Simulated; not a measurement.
Input and command of a calculation (plane waves; scalar-relativistic PAW potentials unless the input names others):

```yaml
crystal:
  lattice:
    - [2.5221, 0.0, 0.0]
    - [-1.26105, 2.1842026709, 0.0]
    - [0.0, 0.0, 8.2371]
  atoms:
    - { symbol: C, position: [0.0, 0.0, 0.0929896791] }
    - { symbol: C, position: [0.0, 0.0, 0.5929896791] }
    - { symbol: C, position: [0.0, 0.0, 0.4070103209] }
    - { symbol: C, position: [0.0, 0.0, 0.9070103209] }
    - { symbol: C, position: [0.3333333333, 0.6666666667, 0.1554755859] }
    - { symbol: C, position: [0.6666666667, 0.3333333333, 0.6554755859] }
    - { symbol: C, position: [0.3333333333, 0.6666666667, 0.3445244141] }
    - { symbol: C, position: [0.6666666667, 0.3333333333, 0.8445244141] }
basis:
  ecutwfc: 420
kpoints:
  mp_grid: { grid: [12, 12, 4] }
hamiltonian:
  xc: pbe
scf:
  occupations: { method: fermi_dirac, width: 1.0 }
  max_iter: 50
output:
  forces: true
  eigenvalues: true
  stress: true
```

```bash
dft run input.yaml --threads 2 --pin off --max-ram 5120MiB --backend cpu --events-out ev --progress --plain --runs-dir out
```

Abridged log:
```
band count auto-derived: 30 (N_el = 32.0; filled up to band 16; 24 by the electrons, moments and atoms)
Pseudopotentials: kind: paw
Pseudopotential: C, paw, valence charge 4, recommended cutoff 420 eV (normal)
Functional definition: PBE
Crystal: 8 atoms, lattice volume = 45.376 Å³
Basis set: ecut = 420 eV, 909 PW (Γ), exchange–correlation on 36×36×120 points (8 copies of the dense FFT grid, shifted against one another)
Bands: 30, of which v1, the nominal top of the filled ones, is band 16 counted from 1 (15 counted from 0)
Symmetry: 24 space group operations
Space group: P63/mmc (ITA 194), of the structure as read, at distance tolerance 3.6e-5 Å
k-points: 57 of 576
Initial density: superposition of atomic densities (neutral atoms: chi_scale 0, normalization atom), corrected by the library's trained network
Initial wavefunctions: pseudopotential atomic-orbital guess
Functional: x = pbe(κ = 0.804, μ = 0.21951497), c = pbe(β = 0.06672455)
SCF iter   1: F=—  HF=-2006.581882 eV  |F-HF|=—  |Δ(HF+E_count)|=         —  Δρ=3.50e-3  dr2=3.23e-3  ethr=1.77e-3  ⟨swp⟩=5.1  Hψ=7449  notcnv=0
SCF iter   2: F=—  HF=-2006.581288 eV  |F-HF|=—  |Δ(HF+E_count)|=   5.94e-4  Δρ=1.52e-3  dr2=3.69e-4  ethr=1.01e-5  ⟨swp⟩=2.4  Hψ=3158  notcnv=0
SCF iter   3: F=—  HF=-2006.581472 eV  |F-HF|=—  |Δ(HF+E_count)|=   1.84e-4  Δρ=4.58e-4  dr2=3.20e-5  ethr=1.15e-6  ⟨swp⟩=2.0  Hψ=2715  notcnv=0
SCF iter   4: F=—  HF=-2006.581516 eV  |F-HF|=—  |Δ(HF+E_count)|=   4.33e-5  Δρ=6.86e-5  dr2=5.69e-7  ethr=1.00e-7  ⟨swp⟩=2.3  Hψ=2843  notcnv=0
SCF iter   5: F=-2006.581517 eV  HF=-2006.581517 eV  |F-HF|=4.88e-9  |Δ(HF+E_count)|=   8.70e-7  Δρ=4.40e-6  dr2=3.24e-9  ethr=1.78e-9  ⟨swp⟩=2.1  Hψ=2902  notcnv=0
SCF iter   6: F=-2006.581517 eV  HF=-2006.581517 eV  |F-HF|=9.19e-11  |Δ(HF+E_count)|=   5.42e-9  Δρ=6.15e-7  dr2=8.69e-11  ethr=1.01e-11  ⟨swp⟩=1.4  Hψ=5284  notcnv=0
SCF 1 converged in 6 iterations: F = -2006.581517 eV  dr2 = 8.69e-11
SCF converged after 6 iterations
Free energy (F): -2006.581517 eV
Harris-Foulkes:  -2006.581517 eV  (|F-HF|=9.19e-11)
Internal energy: -2005.565265 eV  (E = F + TS)
E sigma→0 (E₀):  -2006.073391 eV
Entropy (-TS):   -1.016252 eV (-127.031 meV/atom)
Fermi energy:    15.148409 eV
--- Forces (eV/Å), atoms counted from 1 ---
  atom   1  C      0.00000000     0.00000000    -0.03542720
  atom   2  C      0.00000000     0.00000000    -0.03542720
  atom   3  C      0.00000000     0.00000000     0.03542720
  atom   4  C      0.00000000     0.00000000     0.03542720
  atom   5  C      0.00000000     0.00000000     0.06443056
  atom   6  C      0.00000000     0.00000000     0.06443056
  atom   7  C      0.00000000     0.00000000    -0.06443056
  atom   8  C      0.00000000     0.00000000    -0.06443056
--- Stress (GPa, compression-positive) ---
        0.631621       0.000000       0.000000
        0.000000       0.631621       0.000000
        0.000000       0.000000      10.983953
  P = ⅓ Tr σ = 4.0824 GPa (40.824 kbar)
```

Task: What should be changed?

Result: The fault is a smearing of electronvolts (scf.occupations: {"method": "gaussian", "width": 0.02} → {"method": "fermi_dirac", "width": 1.0}, the first being the value of the sound run). Setting it back cures it. The run converged all the same, with an energy at zero smearing 38.04 meV/atom above the reference's, pressure 4.08 GPa, largest force 0.064 eV/Å, gap on the mesh 4.46 eV, so convergence alone doesn't show that an input is right. A reference run on usual settings, whose relaxation ended at this geometry, converged, and the end of its own relaxation has pressure 2.24 GPa, largest force 0.001 eV/Å, gap on the mesh 4.46 eV (its cell was held, or driven to that pressure on purpose).

It took 0.67 s on 2 threads of AMD EPYC 9R45 96-Core Processor (Zen 5), with other jobs on the host, peak memory 0.4 GiB.